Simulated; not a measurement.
# MnRh: single point with PBE

MnRh:

```
CELL_PARAMETERS angstrom
3.04400 0.00000 0.00000
0.00000 3.04400 0.00000
0.00000 0.00000 3.04400
ATOMIC_POSITIONS crystal
Rh 0.50000 0.50000 0.50000
Mn 0.00000 0.00000 0.00000
```

```json
{
  "Program": "unnamed code",
  "Task": "single point",
  "Functional": "PBE",
  "Potentials or basis": "built-in PAW",
  "Cutoff": "420 eV (not typed: the program's choice for these potentials)",
  "k mesh": "7 × 7 × 7",
  "Occupations": "fermi-dirac, width 0.05 eV",
  "Spin": "collinear spin, ferromagnetic start",
  "Starting moments": "[0.1434782609, 0.9565217391] μB",
  "Fixed moment": "1.1 μB"
}
```

The pressure is -14.2 GPa. The net moment is 1.10 μB per cell, the absolute moment is 1.80 μB per cell and the site moments are Rh -0.29; Mn +1.41 μB.

Run time: 0.56 s on 2 threads of AMD EPYC 9R45 96-Core Processor (Zen 5) (shared host), peak memory 0.34 GiB.

Caveat: the total moment is fixed, so each spin has its own Fermi level; the starting moments weren't kept; the thresholds are loose for stress.
